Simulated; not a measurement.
CaF2 (Fm-3m), a sublattice moved along a line

The calculation used DFT PBE, scalar-relativistic, plane waves, PAW. Cutoff 420 eV, Γ-centred 8×8×8 k-points, Gaussian smearing of 0.05 eV. No spin polarisation. Energies are free energies at this smearing, counted from the undisturbed cell; pressure is positive in compression.

The starting cell (as given, not relaxed at this level; it stands at 2.2 GPa):

```
Ca F
1.0
     0.00000    2.73125    2.73125
     2.73125    0.00000    2.73125
     2.73125    2.73125    0.00000
Ca F
1 2
Direct
  0.00000 0.00000 0.00000
  0.25000 0.25000 0.25000
  0.75000 0.75000 0.75000
```

Every F atom is moved by x along the Cartesian unit vector (1.000, 0.000, 0.000); the cell and all other atoms stay fixed.

| x (Å) | ΔE (meV/cell) | force along x on the moved atoms (eV/Å) | pressure (GPa) | gap on the mesh (eV) |
| --- | --- | --- | --- | --- |
| -0.2000 | 87.6 | 0.88 | 3.8 | 7.23 |
| -0.1000 | 21.7 | 0.44 | 2.6 | 7.28 |
| 0.0000 | 0.0 | 0.00 | 2.2 | 7.30 |
| 0.0250 | 1.4 | -0.11 | 2.2 | 7.30 |
| 0.0500 | 5.4 | -0.22 | 2.3 | 7.29 |
| 0.0750 | 12.2 | -0.33 | 2.4 | 7.29 |
| 0.1250 | 34.0 | -0.55 | 2.8 | 7.27 |
| 0.1500 | 49.0 | -0.66 | 3.1 | 7.26 |
| 0.1750 | 66.9 | -0.77 | 3.4 | 7.25 |

By symmetry 0.2000 repeats -0.2000, -0.1500 repeats 0.1500, 0.1000 repeats -0.1000, -0.0500 repeats 0.0500 in energy, with the opposite slope along the path.

Run times: 9 of the runs behind this (PBE single point; inputs of 3 atoms) took 1.5 to 3.9 s of wall time each (median 3.8 s), on one thread of Arm Neoverse V1. Launch command: `dft run input.yaml --threads 1 --pin off --max-ram 2560MiB --backend cpu --events-out ev --progress --plain --runs-dir out`. The hosts were shared, and the program was a development build.
